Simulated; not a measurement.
One structure, 3 elements: AlGa3N4, AlGa3As4, AlGa3Sb4

Plane-wave DFT with scalar-relativistic PAW potentials, cutoff 420 eV, Γ-centred meshes chosen by cell and gap, Gaussian smearing with energies taken to zero width. Every cell was relaxed (cell and atoms) in a run of its own, within the symmetry of its start. Functional: PBE.

All members share space group P-43m and the same sites; only the element on one set of sites changes (N, As, Sb). Members needn't be the stable form of their composition. Energies over the elements, where given, are against the elements' standard states in the same functional (H₂, N₂, O₂ and halogens uncorrected, Hg as a solid). The first member:

Space group P-43m (No. 215). a = 4.511 Å, b = 4.511 Å, c = 4.511 Å, α = 90.00°, β = 90.00°, γ = 90.00°
```tsv
atom	site	symmetry	x	y	z
Al	1a	-43m	0.0000	0.0000	0.0000
Ga	3c	-42.m	0.5000	0.5000	0.0000
N	4e	.3m	0.7557	0.7557	0.2443
```

| compound | V (Å³/atom) | a (Å) | gap on mesh (eV) | energy over elements (eV/atom) |
| --- | --- | --- | --- | --- |
| AlGa3N4 | 11.48 | 4.511 | 2.15 | -0.663 |
| AlGa3Sb4 | 30.03 | 6.217 | 0.05 | -0.165 |

Question: Predict the member with As.

Answer: V (Å³/atom) 23.65, a (Å) 5.741, gap on mesh (eV) 0.54, energy over elements (eV/atom) -0.383. Interpolating linearly in period between N and Sb would give 23.85 Å³/atom (0.8 % too large) and a gap of 0.75 eV, with -0.331 eV/atom over the elements. Over the whole series the volume grows at each step down the group; the gap narrows; binding against the elements weakens. Less electronegative, larger anions gain less from charge transfer and lattice energy, in line with the weaker binding.

Spin-orbit coupling is left out, which matters for the bands of heavy elements.

Timing: 8 timed runs behind this needed 1.9 to 28 s of wall time each (median 17 s), on 1 to 4 threads of Arm Neoverse N1 or virtual AMD Turin (Zen 5), where recorded. Some hosts were shared with other jobs. The program was a development build.
